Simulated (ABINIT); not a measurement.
A calculation with ABINIT 10.8.3 (patched build) of TlBr (native input, structure typed inline):

The input run.abi:

```
# Pseudopotentials
pp_dirpath "./"
pseudos "Tl.GGA_PBE-JTH.xml, Br.GGA_PBE-JTH.xml"

# Structure
acell 3*1.0
rprim
     0.0000000000     6.3155436301     6.3155436301
     6.3155436301     0.0000000000     6.3155436301
     6.3155436301     6.3155436301     0.0000000000
ntypat 2
znucl 81 35
natom 2
typat 1 2
xred
     0.0000000000     0.0000000000     0.0000000000
     0.5000000000     0.5000000000     0.5000000000

# Plane-wave basis
ecut 22.0
pawecutdg 44.0

# k points
kptopt 1
ngkpt 7 7 7
nshiftk 1
shiftk 0.0 0.0 0.0

# Exchange and correlation
ixc 11

# Bands and occupations
nband 14
occopt 3
tsmear 0.00183747

# SCF cycle
nstep 100
tolvrs 1.0e-9

# Output
iomode 3
prtwf 0
prtden 0
prteig 0
prtebands 0
enunit 2
```

Potentials or basis: JTH PAW PBE v2.0.

Launch:

```console
$ abinit run.abi > log 2>&1
```

The cell comes from a database or a generator and needn't be the stable form of this composition.

Q: Write the same calculation in another form: ASE script, structure typed inline.

A: As run:

run.py

```python
import json, os
import numpy as np
from ase.units import GPa
from ase.calculators.abinit import Abinit, AbinitProfile
from ase import Atoms

atoms = Atoms(['Tl', 'Br'],
              cell=[[0.0, 3.3420417635, 3.3420417635], [3.3420417635, 0.0, 3.3420417635], [3.3420417635, 3.3420417635, 0.0]],
              scaled_positions=[[0.0, 0.0, 0.0], [0.5, 0.5, 0.5]],
              pbc=True)

profile = AbinitProfile(command='abinit', pp_paths=[os.path.abspath('pseudos')])
params = dict(
    pps='pawxml', xc='PBE',
    ecut=598.6505,
    pawecutdg=1197.301,
    kptopt=1,
    ngkpt=[7, 7, 7],
    nshiftk=1,
    shiftk=[0.0, 0.0, 0.0],
    ixc=11,
    nband=14,
    occopt=3,
    tsmear=0.05,
    nstep=100,
    tolvrs=1e-09,
    prtwf=0,
    prtden=0,
)

atoms.calc = Abinit(profile=profile, directory='run', **params)
energy = atoms.get_potential_energy()
forces = atoms.get_forces()
stress = atoms.get_stress()
print(f'energy {energy:.6f} eV')
print('forces (eV/A)')
print(np.round(forces, 5))
print('stress (GPa, Voigt, tension positive)', np.round(stress / GPa, 4))
json.dump(dict(energy=energy, forces=forces.tolist(), stress=stress.tolist(), cell=atoms.cell.tolist(), frac=atoms.get_scaled_positions(wrap=False).tolist()), open('results.json', 'w'))
```

Potentials or basis: JTH PAW PBE v2.0.

Command:

```console
$ python run.py
```

Both were run:

|  | native input, structure typed inline | ASE script, structure typed inline |
| --- | --- | --- |
| Pressure | 0.7 GPa | 0.7 GPa |
| Band gap on the k mesh | 2.44 eV, direct | 2.44 eV, direct |
| Valence electrons inside the program's atomic spheres | Tl 10.68; Br 4.93 | Tl 10.68; Br 4.93 |

Keys that steer only the numerical path or the files written may differ.

Caveat: spin-orbit coupling is left out, which as a rule narrows the gap of such compounds by several tenths of an eV; an odd mesh through Γ misses points on the zone boundary, where band edges often lie.

Two timed runs behind this (PBE single point; inputs of 2 atoms) took 25 s of wall time each, on one thread of Arm Neoverse V2. The hosts were shared, so the times are rough.
